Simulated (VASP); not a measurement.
VASP inputs for MoSe2 (database structure)

INCAR

```
LASPH = .TRUE.
LWAVE = .FALSE.
SIGMA = 0.02
LELF = .TRUE.
IBRION = -1
NSW = 0
ENCUT = 520
ISIF = 2
EDIFF = 1E-7
NELM = 120
PREC = Accurate
NBANDS = 20
LREAL = .FALSE.
LCHARG = .TRUE.
GGA = PE
ISMEAR = -1
```

KPOINTS

```
KPOINTS created by Atomic Simulation Environment
0
Gamma
10 10 10
0 0 0
```

KPOINTS_OPT

```
special points
10
Reciprocal
0.0000000000 0.0000000000 0.0000000000 1
-0.5000000000 -0.5000000000 -0.5000000000 1
-0.5000000000 -0.1809127139 -0.8190872861 1
-0.1809127139 0.1809127139 -0.5000000000 1
0.0000000000 0.0000000000 -0.5000000000 1
0.0000000000 0.3404563569 -0.3404563569 1
-0.3404563569 0.0000000000 -0.6595436431 1
-0.5000000000 0.0000000000 -0.5000000000 1
-0.1628214425 0.1628214425 -0.5000000000 1
0.0000000000 0.1875000000 -0.1875000000 1
```

POSCAR

```
Mo Se
 1.0000000000000000
     1.6541558711255531    0.9550273374931393    6.5331553354817329
    -1.6541558711255531    0.9550273374931393    6.5331553354817329
     0.0000000000000000   -1.9100546749346752    6.5331553354892762
 Mo  Se
   1   2
Cartesian
 -0.0000000000000000  0.0000000000344093 13.0689182002615709
 -0.0000000000000000  0.0000000000215660  8.1909692943806398
  0.0000000000000000  0.0000000000128467  4.8792735357855967
```

VASP ran with the recommended PBE PAW datasets (26 valence electrons in the cell).

Problem. Estimate the main results of this run.

Solution. gap between bands v and c 0.90 eV; least direct gap 1.46 eV; pressure 2.8 GPa; largest force 0.23 eV/Å.

Band v is the last that the valence electrons fill when counted band by band, and c is the next. Levels in eV from the top of v:

| point | v−1 | v | c | c+1 |
| --- | --- | --- | --- | --- |
| Γ | -1.04 | -0.86 | 2.40 | 2.40 |
| T | -1.58 | 0.00 | 2.51 | 2.51 |
| H_2 | -2.45 | -0.42 | 1.09 | 2.13 |
| H_0 | -2.45 | -0.42 | 1.09 | 2.13 |
| L | -1.20 | -1.00 | 1.51 | 1.82 |
| S_0 | -2.50 | -0.41 | 1.06 | 2.13 |
| S_2 | -2.50 | -0.41 | 1.06 | 2.13 |
| F | -1.21 | -1.04 | 1.47 | 1.96 |

The PBE single point behind this (3 atoms in its input) needed 10 min (wall time) on one MPI rank of Intel Xeon Platinum 8488C. Launch command: `mpirun -np 1 vasp_std`. The host was shared with other jobs.
